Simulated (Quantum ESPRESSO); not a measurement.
**Cu3Pt: equation of state with PBEsol**

Crystal: Cu3Pt.

```xyz
4
Lattice="3.7100 0.0000 0.0000 0.0000 3.7100 0.0000 0.0000 0.0000 3.7100" Properties=species:S:1:pos:R:3 pbc="T T T"
Pt    0.0000    0.0000    0.0000
Cu    1.8550    1.8550    0.0000
Cu    1.8550    0.0000    1.8550
Cu    0.0000    1.8550    1.8550
```

```
Program             : Quantum ESPRESSO 7.5
Task                : equation of state
Functional          : PBEsol
Potentials or basis : GBRV 1.5 PBEsol
Cutoff              : 762 eV
Density cutoff      : 6095 eV
k mesh              : 7 × 7 × 7
Occupations         : fermi-dirac, width 0.05 eV
Spin                : no spin polarisation
Mixing beta         : 0.5
Most SCF iterations : 120
SCF threshold       : 8e-10 Ry
```

| Item | Value |
| --- | --- |
| Equilibrium volume | 12.36 Å³/atom |
| Bulk modulus | 198 GPa |
| Pressure derivative of the bulk modulus | 5.1 |

Energy against volume, from the lowest point:
```
volume (Å³/atom)  energy (meV/atom)
          12.000               6.41
          12.256               0.00
          12.511               0.46
          12.766               6.97
          13.022              18.82
          13.277              35.37
          13.532              56.07
```

All runs of the series together: 4.5 min on 2 threads of Arm Neoverse V1, on a shared host.

The run has no spin-orbit coupling, so splittings on Pt are missing.
